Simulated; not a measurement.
Electric field gradients in MgH₂Se₂O₆

The cell is a computed structure from the Materials Project (it need not be an observed phase), atoms as given.

```cif
data_structure
_symmetry_space_group_name_H-M 'P 1'
_symmetry_Int_Tables_number 1
_cell_length_a 5.6894
_cell_length_b 5.3266
_cell_length_c 10.8008
_cell_angle_alpha 90.000
_cell_angle_beta 120.944
_cell_angle_gamma 90.000
_cell_volume 280.73
loop_
_atom_site_label
_atom_site_type_symbol
_atom_site_fract_x
_atom_site_fract_y
_atom_site_fract_z
_atom_site_occupancy
Mg1 Mg 0.00000 0.50000 0.50000 1
Mg2 Mg 0.00000 0.00000 0.00000 1
H3 H 0.29858 0.04543 0.52841 1
H4 H 0.29858 0.45457 0.02841 1
H5 H 0.70142 0.95457 0.47158 1
H6 H 0.70142 0.54543 0.97159 1
Se7 Se 0.68326 0.31978 0.66483 1
Se8 Se 0.68326 0.18022 0.16483 1
Se9 Se 0.31674 0.68022 0.33517 1
Se10 Se 0.31674 0.81978 0.83517 1
O11 O 0.82992 0.08250 0.78291 1
O12 O 0.82992 0.41750 0.28291 1
O13 O 0.17008 0.91750 0.21709 1
O14 O 0.17008 0.58250 0.71709 1
O15 O 0.74985 0.24683 0.53079 1
O16 O 0.74985 0.25317 0.03079 1
O17 O 0.25015 0.75317 0.46921 1
O18 O 0.25015 0.74683 0.96921 1
O19 O 0.31879 0.22109 0.56996 1
O20 O 0.31879 0.27891 0.06996 1
O21 O 0.68120 0.77891 0.43004 1
O22 O 0.68120 0.72109 0.93004 1
```

Sites (sets of like atoms) are named by element and the number of their first atom in this list.

The numbers come from a DFT calculation (PBE, plane waves and PAW, scalar-relativistic, 420 eV cutoff, Γ-centred 5×4×3 k-points, Fermi–Dirac smearing 0.02 eV).

Conventions: |V_zz| ≥ |V_yy| ≥ |V_xx|, η = (V_xx − V_yy)/V_zz, C_Q = eQV_zz/h.

Mg-25: I = 5/2, Q = 199.4 mb; ²H: I = 1, Q = 2.858 mb; O-17: I = 5/2, Q = -25.58 mb. Quadrupole moments are those of Pyykkö's year-2017 table.

(1) Give the quadrupolar parameters of the distinct sites.

## Answers

(1) 

| site | atoms (order as listed) | first shell | V_xx, V_yy, V_zz (10²¹ V/m²) | η | C_Q (MHz) |
| --- | --- | --- | --- | --- | --- |
| Mg | 1, 2 | 6 O at 2.07–2.16 Å | -0.12, -0.68, 0.80 | 0.71 | 3.85 |
| H | 3, 4, 5, 6 | 1 O at 1.02 Å; also 1 O at 1.65 Å | -1.03, -1.40, 2.43 | 0.15 | 0.168 |
| Se | 7, 8, 9, 10 | 3 O at 1.68–1.85 Å | 8.92, 26.0, -34.9 | 0.49 | – |
| O11 | 11, 12, 13, 14 | 1 Se at 1.68 Å, 1 Mg at 2.07 Å, angle 141° | -6.09, -7.68, 13.76 | 0.12 | -8.51 |
| O15 | 15, 16, 17, 18 | 1 Se at 1.72 Å, 1 Mg at 2.11 Å; also 1 H at 1.65 Å | -5.57, -8.48, 14.05 | 0.21 | -8.69 |
| O19 | 19, 20, 21, 22 | 1 H at 1.02 Å, 1 Se at 1.85 Å, 1 Mg at 2.16 Å | 1.37, 11.77, -13.14 | 0.79 | 8.13 |

At O11 and O15 V_zz points along the shorter of its two bonds, to Se (within 4°) in each case. At H V_zz points along its bond to O (within 1°).

Se has no stable isotope with a ground-state quadrupole moment in the table, so no C_Q is given.

Time and hardware: the run behind this (22 atoms in its input) took 62 s on one thread of Arm Neoverse V2. Command: `dft run input.yaml --threads 1 --pin off --max-ram 2560MiB --backend cpu --events-out ev --progress --plain --runs-dir out`. The host was shared with other jobs. The program was a development build.
